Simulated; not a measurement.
## Calculated ¹³⁷Ba nuclear quadrupole resonance for BaH₄Br₂O₂

Cell: a computed structure from the Materials Project (it need not be an observed phase).

Space group C2/c (No. 15); a = 10.5792, b = 7.2684, c = 8.4920 Å, β = 113.62°.

| site | Wyckoff | site symmetry | x | y | z |
| --- | --- | --- | --- | --- | --- |
| Ba | 4e | 2 | 0.5000 | 0.6009 | 0.2500 |
| H3 | 8f | 1 | 0.4101 | 0.1841 | 0.0453 |
| H7 | 8f | 1 | 0.5714 | 0.1860 | 0.1280 |
| Br | 8f | 1 | 0.2840 | 0.9729 | 0.1511 |
| O | 8f | 1 | 0.4907 | 0.2608 | 0.0573 |

One atom of each set is listed; the run and its k-mesh use a cell of 18 atoms with edges of 6.42, 6.42, 8.49 Å.

Level of theory: DFT, PBE, plane waves and PAW, scalar-relativistic, 420 eV cutoff, Γ-centred 4×4×3 k-points, Fermi–Dirac smearing 0.02 eV.

¹³⁷Ba: I = 3/2, Q = 236.0 mb (year-2017 value). Static lattice, zero field.

Task: Predict the zero-field ¹³⁷Ba lines of each site.

Result: For I = 3/2 there is one line, ν = (|C_Q|/2)(1 + η²/3)^½.

```tsv
site	atoms	V_zz (10²¹ V/m²)	C_Q (MHz)	η	line frequencies (MHz)
Ba	2	8.12	46.4	0.65	24.8
```

Task: And for ¹³⁵Ba (I = 3/2, Q = 153.0 mb) on Ba?

Result: C_Q scales with Q to 30.0 MHz, with lines at 16.1 MHz.

Without spin–orbit coupling (the program notes it for Ba) the gradients can shift by some per cent, and by up to a factor of two, as the program warns.

The run took 30 s of wall time (30 s of CPU time) and 0.67 GiB at its peak, on 1 thread of Arm Neoverse V1 (aarch64; 8 cores open to the job, memory cap 2.5 GiB, no GPU), a shared host with a load of 0.6 a core.
